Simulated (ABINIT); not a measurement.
TiOs:

```
Os Ti
1.0
     3.08000    0.00000    0.00000
     0.00000    3.08000    0.00000
     0.00000    0.00000    3.08000
Os Ti
1 1
Direct
  0.00000 0.00000 0.00000
  0.50000 0.50000 0.50000
```

```yaml
Program: ABINIT 10.8.3 (patched build)
Task: relaxation of cell and atoms
Functional: PBEsol
Potentials_or_basis: JTH PAW PBE v2.0
Cutoff: 408 eV
k_mesh: 7 × 7 × 7
Occupations: fermi-dirac, width 0.05 eV
Spin: no spin polarisation
```

At the start: pressure -3.9 GPa; volume 14.61 Å³/atom.

Problem. How do energy, volume and symmetry change on relaxing?

Solution. Over 4 steps the energy falls by 2.6 meV/atom and the volume is 14.39 Å³/atom (-1.5 %); space group Pm-3m (No. 221, to 0.05 Å).

Step by step:
```tsv
step	energy change (eV)	largest force (eV/Å)	pressure (GPa)	volume (Å³)
1	0.0000	0.0000	-3.86	29.22
2	-0.0050	0.0000	-0.79	28.87
3	-0.0052	0.0000	0.01	28.79
4	-0.0052	0.0000	0.00	28.79
```

Final structure:
```xyz
2
Lattice="3.0649 0.0000 0.0000 0.0000 3.0649 0.0000 0.0000 0.0000 3.0649" Properties=species:S:1:pos:R:3 pbc="T T T"
Os    0.0000    0.0000    0.0000
Ti    1.5324    1.5324    1.5324
```

Caveat: the PAW data sets were made with another functional, which shifts forces and pressure a little.

Run time: the PBEsol cell relaxation behind this (2 atoms in its input) needed 47 s of wall time on one thread of AMD EPYC 7R43 (Zen 3). Command: `abinit run.abi > log 2>&1`. The host was shared with other jobs.
